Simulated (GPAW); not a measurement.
Nd:

```xyz
1
Lattice="0.0000 2.6049 2.6049 2.6049 0.0000 2.6049 2.6049 2.6049 0.0000" Properties=species:S:1:pos:R:3 pbc="T T T"
Nd    0.0000    0.0000    0.0000
```

This isn't the form of Nd at room conditions, which is double hcp.

* Program: GPAW 26.7.0
* Task: single point
* Functional: PBE
* Potentials or basis: GPAW PAW data sets (gpaw-data 1.2.1)
* Cutoff: 800 eV
* Basis: pw
* k mesh: 9 × 9 × 9
* Occupations: fermi-dirac, width 0.05 eV
* Spin: collinear spin, ferromagnetic start
* Starting moments: [3.0] μB

On this cell: pressure -0.9 GPa; net moment 4.14 μB per cell; site moments Nd +3.39 μB; band gap on the k mesh none (metal or under the smearing width).

The same run follows on a disturbed copy (cell strained at random at fixed volume):

```xyz
1
Lattice="-0.0240 2.6273 2.5435 2.5845 -0.0414 2.5608 2.5778 2.6378 -0.0346" Properties=species:S:1:pos:R:3 pbc="T T T"
Nd   -0.0282   -0.0291   -0.0191
```

Q: What changes?

A: The energy (extrapolated to zero smearing) moves by +1.1 meV/atom; pressure -0.9 GPa; net moment 4.14 μB per cell; site moments Nd +3.39 μB; band gap on the k mesh none (metal or under the smearing width).

Stress tensor (GPa, compression positive):
```
-0.85  0.20  0.11
 0.20 -1.00  0.33
 0.11  0.33 -0.85
```

Caveats: one-centre terms of the f shell are cut off; the magnetic or orbital state may not be the lowest; spin-orbit coupling is left out, which moves the levels of the heavy elements.

Of two timed runs behind this (PBE single point), the shorter needed 1.7 min of wall time and the longer 9.1 min, on one thread of Intel Xeon 6975P-C (Granite Rapids) or Intel Xeon Platinum 8488C (Sapphire Rapids). The hosts were shared with other jobs.
